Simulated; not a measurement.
NbCo2:

```
Nb Co
1.0
     0.00000    3.38700    3.38700
     3.38700    0.00000    3.38700
     3.38700    3.38700    0.00000
Nb Co
2 4
Direct
  0.75000 0.75000 0.75000
  0.50000 0.50000 0.50000
  0.12500 0.62500 0.12500
  0.12500 0.12500 0.62500
  0.62500 0.12500 0.12500
  0.12500 0.12500 0.12500
```

| Item | Value |
| --- | --- |
| Program | unnamed code |
| Task | single point |
| Functional | PBEsol |
| Potentials or basis | built-in PAW |
| Cutoff | 420 eV (not typed: the program's choice for these potentials) |
| k mesh | 7 × 7 × 7 |
| Occupations | fermi-dirac, width 0.05 eV |
| Spin | collinear spin, ferromagnetic start |
| Starting moments | [0.0, 0.0, 2.0, 2.0, 2.0, 2.0] μB |

On this cell: pressure -12.8 GPa; largest force zero by symmetry; net moment 0.95 μB per cell; site moments Nb -0.03; Co +0.26 μB; band gap on the k mesh none (metal or under the smearing width).

The same run follows on a disturbed copy (atoms moved at random, drawn with an rms of 0.05 Å):

```
CELL_PARAMETERS angstrom
0.00000 3.38700 3.38700
3.38700 0.00000 3.38700
3.38700 3.38700 0.00000
ATOMIC_POSITIONS crystal
Nb 0.75178 0.75176 0.75474
Nb 0.48906 0.49505 0.51281
Co 0.12023 0.63354 0.11197
Co 0.13313 0.12135 0.62870
Co 0.63027 0.12385 0.12986
Co 0.11965 0.12799 0.12349
```

Q: What does the disturbed cell give?

A: The energy (extrapolated to zero smearing) moves by +8.8 meV/atom; pressure -12.3 GPa; largest force 0.646 eV/Å; net moment 0.91 μB per cell; site moments Nb -0.02, -0.03; Co +0.24, +0.25 μB; band gap on the k mesh none (metal or under the smearing width).

Forces in eV/Å, atoms in the order of the input:
```
Nb  -0.017 -0.103 -0.243
Nb  -0.090  0.037  0.352
Co  -0.103  0.555 -0.314
Co  -0.065 -0.535  0.249
Co   0.124 -0.438 -0.177
Co   0.151  0.483  0.134
```

Stress tensor (GPa, compression positive):
```
-12.49  -0.50  -0.20
 -0.50 -12.21   0.10
 -0.20   0.10 -12.34
```

Caveats: the PAW data sets come from PBE, with cores solved anew for the run's functional, which leaves a small shift of forces and pressure.

Of two timed runs behind this (PBEsol single point; inputs of 6 atoms), the shorter took 20 s of wall time and the longer 6.4 min, on one thread of Intel Xeon at 2.3 GHz. Launch command: `dft run input.yaml --threads 1 --pin off --max-ram 3584MiB --backend cpu --events-out ev --progress --plain --runs-dir out`. The hosts were shared, so the times are rough. The program was a development build.
